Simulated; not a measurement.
# NaAlSi: a Al atom hops into a vacancy

One Al atom is taken out of a 2×2×1 supercell of NaAlSi. How high is the barrier for its neighbour Al7, 2.92 Å away, to move into the hole? The program relaxes both ends, then the band.

Program: an electronic-structure code. Level of theory: DFT PBE, plane waves, PAW, scalar-relativistic, no spin polarisation. These are calculated values, not measurements.

### Step 1. The system as given

The cell holds 23 atoms (Al7Na8Si8): a = 8.188 Å, b = 8.188 Å, c = 7.306 Å, α = 90.00°, β = 90.00°, γ = 90.00°.

The empty site lies at (3.09, 5.11, -0.01) Å, and Al7 starts at (1.06, 7.20, 0.00) Å. All atoms were shaken by about 0.02 Å to break the symmetry.

Coordinates:

```xyz
23
Lattice="8.1879 0.0000 0.0000 0.0000 8.1879 0.0000 0.0000 0.0000 7.3057" Properties=species:S:1:pos:R:3 pbc="T T T"
Al    3.0826    1.0002    0.0271
Al    1.0517    3.0608    0.0188
Si    1.0380    1.0549    1.6468
Si    3.0550    3.0706    5.6876
Na    1.0357    1.0277    4.5396
Na    3.1220    3.0781    2.7680
Al    1.0564    7.2042   -0.0030
Si    1.0260    5.1209    1.6334
Si    3.0948    7.1652    5.6747
Na    1.0120    5.1259    4.5197
Na    3.0832    7.1800    2.7096
Al    7.1902    1.0175    0.0370
Al    5.0990    3.0511   -0.0286
Si    5.1201    1.0496    1.6248
Si    7.1728    3.0841    5.6344
Na    5.1143    1.0630    4.5327
Na    7.1346    3.0751    2.7390
Al    7.1490    5.1563   -0.0327
Al    5.1316    7.1366   -0.0095
Si    5.1337    5.1214    1.6184
Si    7.1761    7.1214    5.6600
Na    5.0870    5.1092    4.5187
Na    7.1692    7.1832    2.7730
```

### Step 2. Nudged elastic band

crystal.atoms is the first end and neb.final_atoms the second, which differs in Al7 alone.

input.yaml

```yaml
crystal:
  lattice:
    - [8.187886, 0.0, 0.0]
    - [0.0, 8.187886, 0.0]
    - [0.0, 0.0, 7.305732]
  atoms:
    - { symbol: Al, position: [0.37648415, 0.1221537, 0.00371371] }
    - { symbol: Al, position: [0.12845004, 0.37382583, 0.00257069] }
    - { symbol: Si, position: [0.12676731, 0.12884173, 0.22540952] }
    - { symbol: Si, position: [0.37310838, 0.37501604, 0.77851544] }
    - { symbol: Na, position: [0.12648771, 0.12552003, 0.62138059] }
    - { symbol: Na, position: [0.38128911, 0.3759387, 0.37887904] }
    - { symbol: Al, position: [0.12901592, 0.8798556, -0.00041702] }
    - { symbol: Si, position: [0.12530693, 0.62542224, 0.22357842] }
    - { symbol: Si, position: [0.37797011, 0.87509641, 0.77675145] }
    - { symbol: Na, position: [0.12359296, 0.6260318, 0.618648] }
    - { symbol: Na, position: [0.37655121, 0.87690388, 0.37088802] }
    - { symbol: Al, position: [0.87815654, 0.12427415, 0.00506207] }
    - { symbol: Al, position: [0.62275153, 0.372637, -0.00391099] }
    - { symbol: Si, position: [0.62532851, 0.12818993, 0.22240729] }
    - { symbol: Si, position: [0.87602157, 0.37667036, 0.77122865] }
    - { symbol: Na, position: [0.62461286, 0.12982431, 0.62043238] }
    - { symbol: Na, position: [0.8713563, 0.37556167, 0.37491] }
    - { symbol: Al, position: [0.8731189, 0.62974276, -0.00448143] }
    - { symbol: Al, position: [0.62673596, 0.87159943, -0.00129935] }
    - { symbol: Si, position: [0.62699054, 0.62549044, 0.22152132] }
    - { symbol: Si, position: [0.8764277, 0.86975296, 0.77473629] }
    - { symbol: Na, position: [0.62128785, 0.62399797, 0.61850858] }
    - { symbol: Na, position: [0.8755816, 0.8773018, 0.37955909] }
kpoints:
  mp_grid: { grid: [2, 2, 2] }
magnetization:
  spin_polarized: false
scf:
  occupations: { method: fermi_dirac, width: 0.05 }
hamiltonian:
  pseudopotentials: { kind: paw }
  xc: pbe
basis:
  ecutwfc: 420
neb:
  images: 3
  relax_end_points: true
  climbing: true
  f_tol: 0.05
  max_iterations: 40
  order_check: false
  final_atoms:
    - { symbol: Al, position: [0.37648415, 0.1221537, 0.00371371] }
    - { symbol: Al, position: [0.12845004, 0.37382583, 0.00257069] }
    - { symbol: Si, position: [0.12676731, 0.12884173, 0.22540952] }
    - { symbol: Si, position: [0.37310838, 0.37501604, 0.77851544] }
    - { symbol: Na, position: [0.12648771, 0.12552003, 0.62138059] }
    - { symbol: Na, position: [0.38128911, 0.3759387, 0.37887904] }
    - { symbol: Al, position: [0.37739336, 0.62387081, -0.00100914] }
    - { symbol: Si, position: [0.12530693, 0.62542224, 0.22357842] }
    - { symbol: Si, position: [0.37797011, 0.87509641, 0.77675145] }
    - { symbol: Na, position: [0.12359296, 0.6260318, 0.618648] }
    - { symbol: Na, position: [0.37655121, 0.87690388, 0.37088802] }
    - { symbol: Al, position: [0.87815654, 0.12427415, 0.00506207] }
    - { symbol: Al, position: [0.62275153, 0.372637, -0.00391099] }
    - { symbol: Si, position: [0.62532851, 0.12818993, 0.22240729] }
    - { symbol: Si, position: [0.87602157, 0.37667036, 0.77122865] }
    - { symbol: Na, position: [0.62461286, 0.12982431, 0.62043238] }
    - { symbol: Na, position: [0.8713563, 0.37556167, 0.37491] }
    - { symbol: Al, position: [0.8731189, 0.62974276, -0.00448143] }
    - { symbol: Al, position: [0.62673596, 0.87159943, -0.00129935] }
    - { symbol: Si, position: [0.62699054, 0.62549044, 0.22152132] }
    - { symbol: Si, position: [0.8764277, 0.86975296, 0.77473629] }
    - { symbol: Na, position: [0.62128785, 0.62399797, 0.61850858] }
    - { symbol: Na, position: [0.8755816, 0.8773018, 0.37955909] }
```

The run is started by

```sh
$ dft run input.yaml --threads 4 --pin off --max-ram 8192MiB --backend cpu --events-out ev --progress --plain --runs-dir out
```

Log, shortened:

```text
Warning: neb: disabling space-group detection — the band's intermediate images generally break the endpoint symmetry, so no spatial operation reduces the k-mesh or symmetrises the density, except that a semilocal band can use its path's symmetry ahead of convergence; time reversal is [...]
Warning: RAYON_NUM_THREADS=4 ignored (pool sized by the plan → 4); use --threads N
[...]
Pseudopotentials: kind: paw
Pseudopotential: Al, paw, valence charge 3, recommended cutoff 420 eV (normal), Al.paw
Pseudopotential: Si, paw, valence charge 4, recommended cutoff 420 eV (normal), Si.paw
Pseudopotential: Na, paw, valence charge 9, recommended cutoff 420 eV (normal), Na.paw
Functional definition: PBE
[...]
parallel-image band execution: 2 concurrent image workers
NEB image 0
Crystal: 23 atoms, lattice volume = 489.787 Å³
Basis set: ecut = 420 eV, 9609 PW (Γ), exchange–correlation on 120×120×100 points (8 copies of the dense FFT grid, shifted against one another)
Bands: 86, of which v1, the nominal top of the filled ones, is band 63 counted from 1 (62 counted from 0)
Symmetry: 1 space group operations
k-points: 8
[...]
SCF iter   1: F=—  HF=-20740.374015 eV  |F-HF|=—  |Δ(HF+E_count)|=         —  Δρ=2.85e-3  dr2=1.78e-1  ethr=1.77e-3  ⟨swp⟩=6.8  Hψ=2954  notcnv=0  defer=30
[...]
NSCF: frozen V_eff on 8 k-points
NEB image 4
[...]
NSCF: frozen V_eff on 8 k-points
NEB end point (image 0): max|allowed force component| = 1.193e0 eV/Å (the criterion of neb.relax_end_points is 1.000e-2)
NEB end point (image 4): max|allowed force component| = 1.187e0 eV/Å (the criterion of neb.relax_end_points is 1.000e-2)
NEB image 0, for its relaxation
[...]
NEB image 0, for its relaxation
[...]
NEB image 0, for its relaxation
[...]
NEB image 0, for its relaxation
[...]
NEB image 0, for its relaxation
[...]
NEB image 0
[...]
SCF iter   1: F=—  HF=-20741.026773 eV  |F-HF|=—  |Δ(HF+E_count)|=         —  Δρ=3.53e-6  dr2=1.16e-7  ethr=8.84e-11  ⟨swp⟩=3.4  Hψ=2201  notcnv=0
```

### Step 3. More of the same log

Output, continued, shortened:

```text
[...]
SCF iter   2: F=-20741.026785 eV  HF=-20741.026785 eV  |F-HF|=5.41e-9  |Δ(HF+E_count)|=   1.23e-5  Δρ=1.91e-6  dr2=3.52e-8  ethr=8.00e-11  ⟨swp⟩=3.0  Hψ=2557  notcnv=0
[...]
NSCF: frozen V_eff on 8 k-points
NEB end point (image 0): relaxed in 30 SCF iterations, 0.680383 eV lower, largest move of an atom 0.152 Å; not tested for a saddle point
NEB image 4, for its relaxation
[...]
NEB image 4, for its relaxation
[...]
NEB image 4, for its relaxation
[...]
NEB image 4, for its relaxation
[...]
NEB image 4
[...]
NSCF: frozen V_eff on 8 k-points
NEB end point (image 4): relaxed in 25 SCF iterations, 0.665708 eV lower, largest move of an atom 0.152 Å; not tested for a saddle point
NEB image 1
[...]
NEB image 2
[...]
NEB image 3
[...]
NEB iter   1: max|band force component| = 3.283e0 eV/Å  barrier→ = 2.0117 eV  barrier← = 2.0117 eV  Δτ_max = 0.1970 Å  (44 SCF iters)
[...]
NEB iter   2: max|band force component| = 5.694e-1 eV/Å  barrier→ = 1.0384 eV  barrier← = 1.0384 eV  Δτ_max = 0.0541 Å  (24 SCF iters)
NEB image 1
[...]
SCF iter   1: F=—  HF=-20740.582039 eV  |F-HF|=—  |Δ(HF+E_count)|=         —  Δρ=1.65e-3  dr2=2.77e-2  ethr=2.03e-5  ⟨swp⟩=4.0  Hψ=2748  notcnv=0
[...]
```

### Step 4. The output, continued

Output, continued, shortened:

```text
SCF iter   2: F=—  HF=-20740.576317 eV  |F-HF|=—  |Δ(HF+E_count)|=   5.72e-3  Δρ=8.72e-4  dr2=5.46e-3  ethr=2.03e-5  ⟨swp⟩=2.0  Hψ=720  notcnv=0
[...]
NEB image 2
[...]
NEB image 3
[...]
NEB iter   3: max|band force component| = 1.777e-1 eV/Å  barrier→ = 0.9856 eV  barrier← = 0.9856 eV  CI = image 2  Δτ_max = 0.0275 Å  (20 SCF iters)
[...]
NEB iter   4: max|band force component| = 2.281e-2 eV/Å  barrier→ = 0.9769 eV  barrier← = 0.9769 eV  CI = image 2  Δτ_max = 0.0000 Å  (20 SCF iters)
SCF converged after 6 iterations
Free energy (F): -20740.049914 eV
[...]
E sigma→0 (E₀):  -20740.042311 eV
Entropy (-TS):   -0.015206 eV (-0.661 meV/atom)
Fermi energy:    5.178809 eV
[...]
--- Forces (eV/Å), atoms counted from 1 ---
  atom   1  Al     0.01369785    -0.01676360    -0.00636004
  atom   2  Al    -0.01350343     0.01698000     0.00620531
[...]
    - { symbol: Al, position: [0.6187634180187381, 0.3825063520940663, -0.0009405563528831546] }
    - { symbol: Si, position: [0.6211738359225805, 0.120907553670847, 0.19824015497505032] }
    - { symbol: Si, position: [0.8803544055636925, 0.380097798873716, 0.7998698478081163] }
    - { symbol: Na, position: [0.6323649589616444, 0.13209946255591515, 0.6326506446959035] }
    - { symbol: Na, position: [0.8691710421674037, 0.36891392774100185, 0.36545536069493695] }
    - { symbol: Al, position: [0.8792021525028814, 0.6337432805932717, 0.008500076875502154] }
    - { symbol: Al, position: [0.6223294066078162, 0.8672509955152351, -0.010375612516827188] }
    - { symbol: Si, position: [0.6157995505628672, 0.62715088953, 0.20687478710671975] }
    - { symbol: Si, position: [0.8857583463449126, 0.8738502518032066, 0.7912553604062185] }
    - { symbol: Na, position: [0.6285614851483762, 0.6255407504840256, 0.633275467857295] }
    - { symbol: Na, position: [0.8729813308788265, 0.8754899819513343, 0.3648422837901743] }
```

Wall time 81 s (4 threads of Intel Xeon Platinum 8375C at 2.90GHz (Ice Lake), shared host); peak memory 1.9 GiB.

### Step 5. The band, image by image

Images 0 and 4 are the ends. Energies count from image 0; the path length is the program's own measure over all atoms.

| image | path (Å) | energy (eV) | Al7 x y z (Å) | band force (eV/Å) |
| --- | --- | --- | --- | --- |
| 0 | 0.000 | 0.0000 | 1.09 7.11 -0.01 | - |
| 1 | 0.739 | 0.4325 | 1.54 6.66 -0.01 | 0.023 |
| 2* | 1.478 | 0.9769 | 2.05 6.14 -0.01 | 0.017 |
| 3 | 2.217 | 0.4328 | 2.57 5.63 -0.01 | 0.023 |
| 4 | 2.956 | 0.0000 | 3.02 5.18 -0.01 | - |

The star marks the climbing image.

image, energy (eV) and a bar:
```
        0      0.000 
        1      0.432 #############
        2      0.977 ##############################
        3      0.433 #############
        4      0.000
```

The top of the band by iteration:

| iteration | highest image above image 0 (eV) | largest band force (eV/Å) |
| --- | --- | --- |
| 1 | 2.0117 | 3.283 |
| 2 | 1.0384 | 0.569 |
| 3 | 0.9856 | 0.178 |
| 4 | 0.9769 | 0.023 |

The band as a trajectory file:

```xyz
23
Lattice="8.188 0.000 0.000 0.000 8.188 0.000 0.000 0.000 7.306" Properties=species:S:1:pos:R:3 pbc="T T T" image=0 dE=0.0000
Al    3.077    1.030   -0.051
Al    1.088    3.134   -0.006
Si    1.036    1.030    1.507
Si    3.077    3.114    5.758
Na    1.065    1.029    4.610
Na    3.077    3.100    2.634
Al    1.088    7.113   -0.007
Si    1.065    5.124    1.535
Si    3.076    7.135    5.757
Na    1.052    5.122    4.659
Na    3.077    7.148    2.633
Al    7.172    1.027   -0.007
Al    5.066    3.134   -0.006
Si    5.120    1.030    1.506
Si    7.171    3.076    5.786
Na    5.088    1.028    4.610
Na    7.171    3.110    2.682
Al    7.171    5.120    0.037
Al    5.066    7.112   -0.007
Si    5.088    5.124    1.535
Si    7.171    7.160    5.786
Na    5.102    5.122    4.658
Na    7.171    7.135    2.682
23
Lattice="8.188 0.000 0.000 0.000 8.188 0.000 0.000 0.000 7.306" Properties=species:S:1:pos:R:3 pbc="T T T" image=1 dE=0.4325
Al    3.035    1.017   -0.097
Al    1.100    3.107    0.040
Si    1.041    0.903    1.476
Si    3.057    3.147    5.761
Na    1.035    1.054    4.618
Na    3.069    3.059    2.660
Al    1.536    6.663   -0.007
Si    1.005    5.016    1.691
Si    3.183    7.194    5.601
Na    1.010    5.100    4.639
Na    3.099    7.189    2.653
Al    7.199    1.000   -0.007
Al    5.048    3.151   -0.007
Si    5.079    1.011    1.459
Si    7.188    3.120    5.833
Na    5.143    1.088    4.620
Na    7.111    3.056    2.672
Al    7.182    5.163    0.083
Al    5.092    7.099   -0.054
Si    5.052    5.142    1.531
Si    7.296    7.158    5.816
Na    5.140    5.130    4.632
Na    7.145    7.164    2.674
23
Lattice="8.188 0.000 0.000 0.000 8.188 0.000 0.000 0.000 7.306" Properties=species:S:1:pos:R:3 pbc="T T T" image=2 dE=0.9769
Al    3.009    1.000   -0.076
Al    1.097    3.103    0.062
Si    1.043    0.946    1.511
Si    3.063    3.156    5.781
Na    1.030    1.051    4.627
Na    3.077    3.052    2.665
Al    2.053    6.145   -0.007
Si    0.935    5.027    1.741
Si    3.171    7.263    5.551
Na    0.997    5.089    4.638
Na    3.109    7.201    2.654
Al    7.228    0.970   -0.007
Al    5.066    3.132   -0.007
Si    5.086    0.990    1.448
Si    7.208    3.112    5.844
Na    5.178    1.082    4.622
Na    7.117    3.021    2.670
Al    7.199    5.189    0.062
Al    5.096    7.101   -0.076
Si    5.042    5.135    1.511
Si    7.252    7.155    5.781
Na    5.147    5.122    4.627
Na    7.148    7.168    2.665
23
Lattice="8.188 0.000 0.000 0.000 8.188 0.000 0.000 0.000 7.306" Properties=species:S:1:pos:R:3 pbc="T T T" image=3 dE=0.4328
Al    3.006    0.995   -0.054
Al    1.071    3.085    0.083
Si    1.049    0.956    1.531
Si    3.065    3.199    5.816
Na    1.038    1.043    4.632
Na    3.072    3.048    2.674
Al    2.570    5.627   -0.007
Si    0.924    5.096    1.691
Si    3.102    7.274    5.601
Na    1.007    5.101    4.639
Na    3.097    7.190    2.653
Al    7.246    0.952   -0.007
Al    5.096    3.102   -0.007
Si    5.107    0.982    1.459
Si    7.216    3.091    5.833
Na    5.184    1.046    4.620
Na    7.152    3.014    2.672
Al    7.203    5.192    0.040
Al    5.113    7.126   -0.097
Si    4.998    5.132    1.476
Si    7.242    7.149    5.761
Na    5.149    5.126    4.618
Na    7.154    7.160    2.660
23
Lattice="8.188 0.000 0.000 0.000 8.188 0.000 0.000 0.000 7.306" Properties=species:S:1:pos:R:3 pbc="T T T" image=4 dE=0.0000
Al    3.019    0.968   -0.007
Al    1.028    3.074    0.038
Si    1.030    0.992    1.535
Si    3.068    3.073    5.786
Na    1.028    1.004    4.657
Na    3.042    3.073    2.683
Al    3.019    5.178   -0.007
Si    1.031    5.156    1.536
Si    3.041    7.167    5.757
Na    1.029    5.142    4.658
Na    3.054    7.168    2.633
Al    7.229    0.968   -0.007
Al    5.122    3.074   -0.008
Si    5.124    1.023    1.506
Si    7.173    3.073    5.786
Na    5.124    0.991    4.610
Na    7.204    3.074    2.682
Al    7.230    5.178   -0.007
Al    5.124    7.168   -0.052
Si    5.125    5.127    1.505
Si    7.208    7.167    5.758
Na    5.123    5.156    4.609
Na    7.195    7.168    2.634
```

### Step 6. What came out

```
                    quantity                                                                   value
      relaxation of the ends  0.680 eV lower, moves up to 0.15 Å; 0.666 eV lower, moves up to 0.15 Å
            barrier forwards                                                                 0.98 eV
           barrier backwards                                                                 0.98 eV
second end relative to first                                                                0.000 eV
               highest image                                                   2 of 0 to 4, climbing
             band iterations                                                                       4
```

In words: The barrier from the first end is 0.98 eV, 38 times kT at 300 K; with a typical attempt rate of 10^13 per second that is roughly 10^-3 events a second. Both ends agree in energy to 1 meV. The input switches the test of curvatures off, so the top was not shown to be a first-order saddle. The top still moved by 9 meV in the last iteration, which bounds the digits to trust. In 23 atoms the vacancy feels its images, and neither cell size nor mesh was tested.
